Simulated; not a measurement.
# YSi (Cmcm): band structure with PBEsol

Aim: the band structure of YSi with PBEsol.

Everything below comes from runs of the program. Logs are shortened: lines on timing, memory, paths and dates and some standing lists are left out, and cuts for length are marked.

### Step 1. The crystal as given

The structure is orthorhombic, space group Cmcm (No. 63). The conventional cell has a = 4.287 Å, b = 10.568 Å, c = 3.834 Å, α = 90.00°, β = 90.00°, γ = 90.00°. Y (site symmetry m2m) has 7 Si at 2.96 to 3.13 Å as nearest neighbours. Around Si (site symmetry m2m) lie 2 Si at 2.49 Å.

The cell is a database's computed one.

### Step 2. Band structure, PBEsol

input.yaml

```yaml
crystal:
  lattice:
    - [2.1432990152, -5.2837738283, 0.0]
    - [2.1432990152, 5.2837738283, 0.0]
    - [0.0, 0.0, 3.83365494]
  atoms:
    - { symbol: "Y", position: [0.85937218, 0.14062782, 0.25] }
    - { symbol: "Y", position: [0.14062782, 0.85937218, 0.75] }
    - { symbol: Si, position: [0.57552388, 0.42447612, 0.25] }
    - { symbol: Si, position: [0.42447612, 0.57552388, 0.75] }
hamiltonian:
  xc: pbesol
  pseudopotentials: { kind: paw }
kpoints:
  mp_grid: { grid: [7, 7, 7] }
  band_path:
    path:
      - [[0.0, 0.0, 0.0], [0.2911355301, 0.2911355301, 0.0], [0.0, 0.5, 0.0], [0.0, 0.5, 0.5], [0.2911355301, 0.2911355301, 0.5], [0.0, 0.0, 0.5], [0.0, 0.0, 0.0], [-0.5, 0.5, 0.0], [-0.2911355301, 0.7088644699, 0.0], [-0.2911355301, 0.7088644699, 0.5], [-0.5, 0.5, 0.5], [-0.5, 0.5, 0.0]]
      - [[0.0, 0.0, 0.5], [-0.5, 0.5, 0.5]]
    npoints: 14
scf:
  occupations: { method: fermi_dirac, width: 0.05 }
  n_extra_bands: 10
output:
  forces: true
  stress: true
  eigenvalues: true
  fatbands: true
  write_density: true
  write_potential: true
  elf: true
  volumetric_format: npy
```

Potentials or basis: built-in PAW.

Command:

```
dft run input.yaml --threads 2 --pin off --max-ram 5632MiB --backend cpu --events-out ev --progress --plain --runs-dir out
```

The program printed:

```text
Warning: RAYON_NUM_THREADS=2 ignored (pool sized by the plan → 2); use --threads N
scf.n_extra_bands = 10 over 15 filled bands (N_el = 30.0): the run solves 25 bands
Engine: dft, aarch64-unknown-linux-gnu
Pseudopotentials: kind: paw
Pseudopotential: Y, paw, valence charge 11, recommended cutoff 420 eV (normal), Y.paw
Pseudopotential: Si, paw, valence charge 4, recommended cutoff 420 eV (normal), Si.paw
Functional definition: PBEsol
  exchange = pbesol_x
  correlation = pbesol_c
Crystal: 4 atoms, lattice volume = 86.830 Å³
Basis set: ecut = 420 eV, 1711 PW (Γ), exchange–correlation on 80×80×54 points (8 copies of the dense FFT grid, shifted against one another)
Bands: 25, of which v1, the nominal top of the filled ones, is band 15 counted from 1 (14 counted from 0)
Symmetry: 8 space group operations
Space group: Cmcm (ITA 63), of the structure as read, at distance tolerance 4.4e-5 Å
k-points: 64 of 343
Non-local potential: Y, projectors of the file, l = 0: 3, l = 1: 2, l = 2: 2, l = 3: 1
Non-local potential: Si, projectors of the file, l = 0: 2, l = 1: 2, l = 2: 2
PAW form: soft (Blöchl's): semilocal exchange-correlation on the pseudo side does not see the compensation charge
PAW frozen core: Y, regenerated for the run's functional, and the local potential with it (the file was generated under x = pbe(κ = 0.804, μ = 0.2195149727645171), c = pbe(β = 0.06672455060314922))
PAW frozen core: Si, regenerated for the run's functional, and the local potential with it (the file was generated under x = pbe(κ = 0.804, μ = 0.2195149727645171), c = pbe(β = 0.06672455060314922))
PAW one-centre angular grid: Y, 590 points (default); XC on 64 Gauss nodes
PAW one-centre angular grid: Si, 110 points (default); XC on 64 Gauss nodes
Initial density: superposition of atomic densities (neutral atoms: chi_scale 0, normalization atom), corrected by the library's trained network
Initial wavefunctions: pseudopotential atomic-orbital guess
Functional: x = pbesol(κ = 0.804, μ = 0.12345679012345678), c = pbesol(β = 0.046)
SCF iter   1: F=—  HF=-8836.827145 eV  |F-HF|=—  |Δ(HF+E_count)|=         —  Δρ=2.99e-3  dr2=1.28e-2  ethr=1.77e-3  ⟨swp⟩=5.3  Hψ=7618  notcnv=0  defer=18
preconditioner: auto → Kerker (q_TF=auto, 2.285 Å⁻¹)  [metal: Δε(μ)=0.006 eV  Ē_g=7.160 eV  σ=0.050 eV  W_gap=0.03  n_scr=20 (ndim 8)  ℏωp=14.9 eV  f_vac=0.000  D(μ)=3.12/eV (n_scr^D=26)]
SCF iter   2: F=—  HF=-8836.824654 eV  |F-HF|=—  |Δ(HF+E_count)|=   2.49e-3  Δρ=1.72e-3  dr2=4.18e-3  ethr=4.28e-5  ⟨swp⟩=1.1  Hψ=2126  notcnv=0  defer=147
SCF iter   3: F=—  HF=-8836.823953 eV  |F-HF|=—  |Δ(HF+E_count)|=   7.00e-4  Δρ=2.80e-4  dr2=1.57e-4  ethr=1.39e-5  ⟨swp⟩=2.0  Hψ=1699  notcnv=0  defer=147
SCF iter   4: F=—  HF=-8836.823921 eV  |F-HF|=—  |Δ(HF+E_count)|=   3.21e-5  Δρ=9.35e-5  dr2=1.60e-5  ethr=5.24e-7  ⟨swp⟩=2.7  Hψ=2083  notcnv=0  defer=147
SCF iter   5: F=—  HF=-8836.823915 eV  |F-HF|=—  |Δ(HF+E_count)|=   6.50e-6  Δρ=1.72e-5  dr2=3.02e-7  ethr=5.33e-8  ⟨swp⟩=2.4  Hψ=2007  notcnv=0  defer=147
SCF iter   6: F=-8836.823915 eV  HF=-8836.823915 eV  |F-HF|=1.01e-9  |Δ(HF+E_count)|=   3.27e-8  Δρ=2.74e-6  dr2=6.02e-9  ethr=3.33e-10  ⟨swp⟩=12.0  Hψ=10218  notcnv=0
SCF 1 converged in 6 iterations: F = -8836.823915 eV  dr2 = 6.02e-9
NSCF: frozen V_eff on 170 k-points
SCF converged after 6 iterations
Free energy (F): -8836.823915 eV
Harris-Foulkes:  -8836.823915 eV  (|F-HF|=1.01e-9)
Internal energy: -8836.799992 eV  (E = F + TS)
E sigma→0 (E₀):  -8836.811953 eV
Entropy (-TS):   -0.023923 eV (-5.981 meV/atom)
Fermi energy:    10.396759 eV
--- Per-component energies (eV) ---
  E_band       = -175.897660
  E_kinetic    = 693.700288
  E_local      = -1191.334383  (includes V_loc(G=0)·N_el)
  E_nonlocal   = 153.802851
  E_hartree    = 387.723433
  E_xc         = -455.551721
  E_vxc        = -493.686008  (∫ρ·V_xc dr)
  E_paw        = -6544.480550  (= ΣΔE_a)
  E_vpaw       = -113.827819  (= ΣTr[D̂ρ^β])
  E_aug_tail   = 0.000016  (compensation charges beyond the density's cutoff)
  E_ewald      = -1881.020594
  E_core_change = 0.360667  (= ΣΔE_core)
  E_smearing   = -0.023923  (= −TS)
  E_closure    = 0.000000  (closes the sum)
  Σ components = -8836.823915   (vs F -8836.823915, Δ=0.00e0)
--- Forces (eV/Å), atoms counted from 1 ---
  atom   1  Y      0.00000000    -0.06896229     0.00000000
  atom   2  Y      0.00000000     0.06896229     0.00000000
  atom   3  Si     0.00000000    -0.03481966     0.00000000
  atom   4  Si     0.00000000     0.03481966     0.00000000
  max |Σ_I F_I| component: 0.00e0 eV/Å
--- Stress (GPa, compression-positive) ---
       -2.993406       0.000000       0.000000
        0.000000      -2.753163       0.000000
        0.000000       0.000000      -2.360130
  P = ⅓ Tr σ = -2.7022 GPa (-27.022 kbar)
--- Band table (eV; the first three rows and the last of 64) ---
  k-point 0: bands = ["-31.7628", "-31.7025", "-12.0461", "-11.8612", "-11.7927", "-11.7836", "-11.6350", "-11.6161", "-0.0066", "4.4130", "7.5659", "8.0226", "8.7269", "9.0992", "10.5686", "11.1279", "12.1299", "12.9495", "12.9509", "13.4009", "13.5392", "13.6426", "13.9326", "15.5067", "15.6060"]
  k-point 1: bands = ["-31.7579", "-31.7036", "-12.0229", "-11.8530", "-11.8201", "-11.7830", "-11.6623", "-11.6521", "0.2094", "4.4746", "7.3770", "7.7458", "8.0030", "10.1458", "10.3222", "10.3944", "11.8223", "12.6629", "12.9452", "13.4450", "13.7679", "14.5644", "14.6509", "15.4993", "15.7077"]
  k-point 2: bands = ["-31.7453", "-31.7077", "-11.9594", "-11.8761", "-11.8325", "-11.7838", "-11.7687", "-11.7019", "0.8343", "4.1839", "6.4885", "7.9919", "8.1587", "9.2641", "9.5509", "10.3580", "12.1363", "12.4910", "13.1096", "13.8800", "14.2485", "15.1965", "15.4142", "15.9691", "15.9896"]
  k-point 63: bands = ["-31.7245", "-31.7214", "-12.0524", "-12.0327", "-11.8208", "-11.7808", "-11.6781", "-11.6579", "2.0622", "3.2619", "6.0401", "7.1490", "8.5471", "8.9103", "9.9748", "10.5366", "11.6326", "12.2870", "12.4293", "12.7977", "14.3338", "14.6878", "15.6892", "16.3577", "17.4097"]
```

Run time: 8.5 s. Hardware: 2 threads of Arm Neoverse V2, shared host; peak memory 0.49 GiB.

What came out:

```
Free energy            : -8836.8239 eV
Pressure               : -2.7 GPa
Largest force          : 0.069 eV/Å
Band gap on the k mesh : none (metal or under the smearing width)
```

Forces in eV/Å, atoms in the order of the input:
```
Y    0.000 -0.069  0.000
Y    0.000  0.069  0.000
Si   0.000 -0.035  0.000
Si   0.000  0.035  0.000
```

Levels at the corners of the path, in eV from the Fermi level:
```tsv
point	band 11	band 12	band 13	band 14	band 15	band 16	band 17	band 18	band 19	band 20
Γ	-2.83	-2.37	-1.67	-1.30	0.17	0.73	1.73	2.55	2.55	3.00
X	-4.45	-2.35	-2.16	-1.84	0.61	0.63	1.18	1.54	2.07	2.43
S	-4.19	-2.85	-2.33	-1.72	0.39	0.78	1.26	2.24	2.42	2.87
R	-3.15	-3.15	-2.26	-2.26	-0.42	-0.42	3.04	3.04	3.51	3.51
A	-3.42	-3.42	-2.08	-2.08	-0.25	-0.25	2.28	2.28	3.70	3.70
Z	-2.98	-2.98	-2.12	-2.12	-1.01	-1.01	2.89	2.89	3.50	3.50
Γ	-2.83	-2.37	-1.67	-1.30	0.17	0.73	1.73	2.55	2.55	3.00
Y	-2.14	-2.00	-1.87	-1.12	-0.71	1.37	1.74	1.98	2.20	2.35
X1	-4.45	-2.35	-2.16	-1.84	0.61	0.63	1.18	1.54	2.07	2.43
A1	-3.42	-3.42	-2.08	-2.08	-0.25	-0.25	2.28	2.28	3.70	3.70
T	-3.87	-3.87	-1.68	-1.68	-0.08	-0.08	1.51	1.51	1.99	1.99
Y	-2.14	-2.00	-1.87	-1.12	-0.71	1.37	1.74	1.98	2.20	2.35
Z	-2.98	-2.98	-2.12	-2.12	-1.01	-1.01	2.89	2.89	3.50	3.50
T	-3.87	-3.87	-1.68	-1.68	-0.08	-0.08	1.51	1.51	1.99	1.99
```

Caveat: the PAW data sets come from PBE, with cores solved anew for the run's functional, which leaves a small shift of forces and pressure.
